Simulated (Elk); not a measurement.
Momentum density of NaCl (Fm-3m)

```xyz
2
Lattice="0.0000 2.8100 2.8100 2.8100 0.0000 2.8100 2.8100 2.8100 0.0000" Properties=species:S:1:pos:R:3 pbc="T T T"
Na    0.0000    0.0000    0.0000
Cl    2.8100    2.8100    2.8100
```

The conventional cell has a = 5.620 Å, b = 5.620 Å, c = 5.620 Å, α = 90.00°, β = 90.00°, γ = 90.00°. Na (atom 1) has 6 Cl at 2.81 Å as nearest neighbours. Around Cl (atom 2) lie 6 Na at 2.81 Å.

Computed, not measured; unless marked otherwise by LDA, all-electron APW+lo in Elk 11.2.3 with local patches, scalar-relativistic. k mesh 8×8×8, Fermi-Dirac smearing of 0.027 eV, RKmax 7.5. Cell and positions are as listed in the database, not relaxed.

The momentum density of the 16 electrons in bands (cores left out) is summed up to 8 bohr⁻¹ and integrated over planes: J(p) = ∬ ρ(p) d²p⊥, in electrons a cell per bohr⁻¹, impulse approximation, no correlation correction.

Question: What are the directional profiles (Cartesian directions)?

Answer: 

```
p (bohr⁻¹)  J[100]  J[110]  J[111]
      0.00   6.666   6.668   6.689
      0.25   6.418   6.440   6.439
      0.50   5.535   5.534   5.586
      0.75   4.224   4.292   4.209
      1.00   3.017   2.908   2.916
      1.25   2.074   2.022   2.052
      1.50   1.448   1.508   1.497
      1.75   1.085   1.122   1.115
      2.00   0.850   0.844   0.848
      2.25   0.673   0.659   0.659
      2.50   0.525   0.520   0.519
      2.75   0.416   0.413   0.413
      3.00   0.333   0.332   0.332
      3.25   0.265   0.269   0.268
      3.50   0.214   0.217   0.218
      3.75   0.177   0.177   0.178
      4.00   0.149   0.146   0.145
```

Question: How many electrons have |p| along the first direction under 4 bohr⁻¹, and how large is the anisotropy?

Answer: Twice the area under J[100] is 15.33 (the cutoff trims the planes, and the coarse grid in p adds an error of a per cent or so) of 16; the rest lies at higher momentum, in the tails that orthogonality to the cores and any tightly bound shells give, or beyond the cutoff. Against J[100], the largest difference is J[110] − J[100] near p = 1.00, -0.109, or -1.6 % of J(0).

Caveats: the listed cell is idealised, measured hot or off later refinements; this read-out of Elk was held against a second program or published values on a few crystals only; momentum cutoff trims the tails of tight shells.

The Elk run behind this (2 atoms in its input, one SCF iteration) took 58 s of wall time on one thread of Arm Neoverse V1. Command: `OMP_NUM_THREADS=1 elk`. The host was shared with other jobs.
